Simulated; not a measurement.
Mg2TeS, space group R3m, the levels without and with spin-orbit coupling

With the program's Python interface.

Run as a notebook:

```python
import dft as az
import numpy as np
```

```python
vectors = np.array([
    [2.15477, 1.244057, 7.08151],
    [-2.15477, 1.244057, 7.08151],
    [0.0, -2.488114, 7.08151],
])
cell = (
    az.Lattice.of(vectors)
    .atom("Mg", [0.990724, 0.990724, 0.990724])
    .atom("Mg", [0.510055, 0.510055, 0.510055])
    .atom("Te", [0.123097, 0.123097, 0.123097])
    .atom("S", [0.626121, 0.626121, 0.626121])
)
```

```python
job = cell.calculation().functional("pbesol").kpoints(6).occupations("Fixed").band_table()
for label, variant in (("scalar-relativistic", job), ("spin-orbit", job.spin(soc=True))):
    summary = variant.run().report
    zero = summary["band_edges_ev"][0] if summary.get("band_edges_ev") else summary["fermi_energy_ev"]
    near = [round(e - zero, 3) for e in summary["eigenvalues_ev"][0] if abs(e - zero) < 4]
    print(label)
    print("  band edges (eV):", [round(e, 3) for e in summary.get("band_edges_ev") or []] or "none reported")
    print("  levels at k =", summary["kpoints_frac"][0], "within 4 eV of the zero:", near)
```

    DeckWarning: basis.ecutwfc = 420 eV, auto-derived from the records' recommended cutoffs: set by Mg (normal level)
    scalar-relativistic
      band edges (eV): [4.461, 5.836]
      levels at k = [0.0, 0.0, 0.0] within 4 eV of the zero: [-1.863, -1.863, -0.919, -0.0, 0.0, 1.375, 3.624]
    spin-orbit
      band edges (eV): [4.735, 5.837]
      levels at k = [0.0, 0.0, 0.0] within 4 eV of the zero: [-2.164, -2.164, -2.109, -2.109, -1.31, -1.31, -0.469, -0.469, -0.0, 0.0, 1.102, 1.102, 3.354, 3.354]

The computed bands are complete only to about 4.9 eV above the Fermi level. The structure comes from a database of computed cells and needn't be a stable or known phase. Levels are Kohn-Sham eigenvalues on this mesh. Warnings are shown shortened and without file and line. With spin-orbit coupling each level holds one electron and, with inversion or at time-reversal points, comes in pairs; a window in energy can cut a split set. It ran for 48 s on 1 thread of Arm Neoverse V2 (shared host), peak memory 0.77 GiB.
